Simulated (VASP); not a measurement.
Runs of VASP 6.6.1 on BaC2. The structure is tetragonal, space group I4/mmm (No. 139). Conventional cell: a = 4.407 Å, b = 4.407 Å, c = 7.269 Å, α = 90.00°, β = 90.00°, γ = 90.00°. Ba (site symmetry 4/mmm) has 10 C at 3.00 to 3.18 Å as nearest neighbours. C (site symmetry 4mm) is surrounded by 1 C at 1.26 Å. The cell comes from a database or a generator and needn't be the stable form of this composition.

```tsv
task	level	potentials or basis	spin	cell	k mesh	cutoff (eV)	gap on the mesh (eV)	pressure (GPa)	relaxed volume (Å³/atom)	largest force (eV/Å)
band structure	PBE	VASP PAW PBE potentials, release 64 (Ba_sv, C)	off	as given	9 × 9 × 9	520	1.66	-	-	-
relaxation of cell and atoms	PBEsol	VASP PAW PBE potentials, release 64 (Ba_sv, C)	off	relaxed	9 × 9 × 9	600	1.41	-0.1	22.53	0.01
band structure	PBEsol	VASP PAW PBE potentials, release 64 (Ba_sv, C)	off	as given	9 × 9 × 9	520	1.55	-	-	-
band structure	PBE	VASP PAW PBE potentials, release 64 (Ba_sv, C)	SOC, no magnetisation	as given	7 × 7 × 7	520	-	0.0	-	0.02
relaxation of cell and atoms	LDA	VASP PAW LDA potentials, release 64 (Ba_sv, C)	off	relaxed	9 × 9 × 9	600	(d)	0.0	21.75	-
band structure	LDA	VASP PAW LDA potentials, release 64 (Ba_sv, C)	SOC, no magnetisation	as given	7 × 7 × 7	520	-	-3.6	-	0.53
relaxation of cell and atoms	PBE	VASP PAW PBE potentials, release 64 (Ba_sv, C)	off	relaxed	9 × 9 × 9	600	1.66	0.0	(b)	-
band structure	LAK	VASP PAW PBE potentials, release 64 (Ba_sv, C)	off	as given	9 × 9 × 9	520	2.04	(c)	-	(a)
```

Alike in all rows: smearing fermi-dirac 0.05 eV.

Fill in the values left out.

(a) 0.44; (b) 23.50; (c) 0.2; (d) 1.25.

Caveats: spin-orbit coupling is left out, which moves the levels of the heavy elements (some runs); the PAW data sets were made with another functional, which shifts forces and pressure a little (some runs); an odd mesh through Γ misses points on the zone boundary, where band edges often lie (some runs).

A k mesh can miss the band edges, and rows without SOC leave out spin-orbit coupling on Ba.

Cost: 8 timed runs behind this (inputs of 3 atoms) needed 91 s to 6.7 min of wall time each (median 3.1 min), on one MPI rank of Intel Xeon 6975P-C (Granite Rapids). For example: PBEsol band structure, 91 s; PBE band structure, 95 s; PBEsol cell relaxation, 2.9 min; LDA band structure with spin-orbit coupling, 3.2 min; PBE band structure with spin-orbit coupling, 6.4 min; LAK band structure, 6.7 min. Launch command of the longest: `mpirun -np 1 vasp_std > vasp.out`. This isn't a like-for-like benchmark. The hosts were shared with other jobs, which can slow a run.
